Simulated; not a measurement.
Crystal: AlAs.

```
As Al
1.0
     0.00000    2.83040    2.83040
     2.83040    0.00000    2.83040
     2.83040    2.83040    0.00000
As Al
1 1
Cartesian
  4.2456 4.2456 4.2456
  0.0000 0.0000 0.0000
```

Base run:

```yaml
Program: an electronic-structure code
Functional: PBE
Potentials_or_basis: all-electron LAPW, scalar-relativistic
Cutoff: 235 eV (chosen from the basis error)
Basis_error_allowed: 0.002 eV/atom
k_mesh: 5 × 5 × 5
Occupations: fermi-dirac, width 0.03 eV
Spin: no spin polarisation
```

Its results: band gap on the k mesh 1.65 eV, indirect (least direct gap 2.05 eV); pressure 2.6 GPa.

Problem. The run is repeated on the same cell with these changes: k mesh from 5 × 5 × 5 to 6 × 6 × 6. What comes out?

Solution. Band gap on the k mesh 1.44 eV, indirect (least direct gap 2.05 eV); pressure 2.6 GPa.

Caveats: an odd mesh through Γ misses points on the zone boundary, where band edges often lie (some runs).

Timing: two timed runs behind this (PBE single point; inputs of 2 atoms) took 11 s of wall time each, on one thread of Intel Xeon at 2.5 GHz (Skylake/Cascade Lake). The hosts were shared with other jobs. The program was a development build.
